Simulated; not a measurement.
CSO:

```
CELL_PARAMETERS angstrom
2.60072 -3.62786 0.00000
2.60072 3.62786 0.00000
-0.93099 0.00000 4.14162
ATOMIC_POSITIONS crystal
S 0.31168 0.31168 0.99850
O 0.78374 0.78374 0.43643
C 0.58039 0.58039 0.24835
```

The cell comes from a database or a generator and needn't be the stable form of this composition.

Base run:

| Quantity | Value |
| --- | --- |
| Program | unnamed code |
| Functional | LDA |
| Potentials or basis | all-electron LAPW, scalar-relativistic |
| Cutoff | 790 eV (chosen from the basis error) |
| Basis error allowed | 0.002 eV/atom |
| k mesh | 7 × 7 × 7 |
| Occupations | fermi-dirac, width 0.05 eV |
| Spin | no spin polarisation |

Its results: band gap on the k mesh 4.78 eV, indirect (least direct gap 4.86 eV); pressure -2.2 GPa; largest force 1.404 eV/Å.

Task: The run is repeated on the same cell with these changes: functional from LDA to PBEsol. What comes out?

Result: Band gap on the k mesh 4.91 eV, indirect (least direct gap 4.98 eV); pressure -0.7 GPa; largest force 1.015 eV/Å.

PBEsol binds less tightly than LDA, so the same cell stands under more pressure.

Caveats: forces of over 1 eV/Å show positions far from the minimum, so gaps and moduli don't describe the material at rest.

Wall-clock times with 3 atoms in the input: PBEsol band structure, 2.7 min; LDA band structure, 2.7 min. They ran on 2 threads of Arm Neoverse V2. Launch command: `dft run input.yaml --threads 2 --pin off --max-ram 8192MiB --backend cpu --events-out ev --progress --plain --runs-dir out`. This isn't a like-for-like benchmark. The hosts were shared, and the program was a development build.
